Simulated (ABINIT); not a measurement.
The system is ZrTiN2.

```xyz
4
Lattice="3.1587 0.0000 0.0000 0.0000 3.1587 0.0000 0.0000 0.0000 4.4597" Properties=species:S:1:pos:R:3 pbc="T T T"
Zr    0.0000    0.0000    0.0000
Ti    1.5794    1.5794    2.2298
N     1.5794    1.5794    0.0000
N     0.0000    0.0000    2.2298
```

The cell comes from a database or a generator and needn't be the stable form of this composition.

```yaml
Program: ABINIT 10.8.3 (patched build)
Task: single point
Functional: PBE
Potentials_or_basis: JTH PAW PBE v2.0
Cutoff: 707 eV
k_mesh: 8 × 8 × 6
Occupations: fermi-dirac, width 0.05 eV
Spin: no spin polarisation
```

On this cell: pressure -2.6 GPa; largest force under 0.003 eV/Å; band gap on the k mesh none (metal or under the smearing width).

The same run follows on a disturbed copy (atoms moved at random, drawn with an rms of 0.05 Å):

```
Zr Ti N
1.0
     3.15874    0.00000    0.00000
     0.00000    3.15874    0.00000
     0.00000    0.00000    4.45966
Zr Ti N
1 1 2
Direct
  0.99415 0.00377 0.00921
  0.50149 0.49707 0.49908
  0.50685 0.50231 0.99477
  0.01507 0.99389 0.51393
```

What changes?

The energy (extrapolated to zero smearing) moves by +11.5 meV/atom; pressure -2.4 GPa; largest force 0.694 eV/Å; band gap on the k mesh none (metal or under the smearing width).

Forces in eV/Å, atoms in the order of the input:
```
Zr   0.645 -0.179 -0.184
Ti   0.096  0.052  0.316
N   -0.422 -0.010  0.393
N   -0.318  0.136 -0.525
```

Stress tensor (GPa, compression positive):
```
-2.72 -0.09  0.08
-0.09 -2.67 -0.02
 0.08 -0.02 -1.79
```

Of two timed runs behind this (PBE single point; inputs of 4 atoms), the shorter took 68 s of wall time and the longer 3.8 min, on one thread of Intel Xeon 6975P-C (Granite Rapids). Launch command: `abinit run.abi > log 2>&1`. The hosts were shared with other jobs.
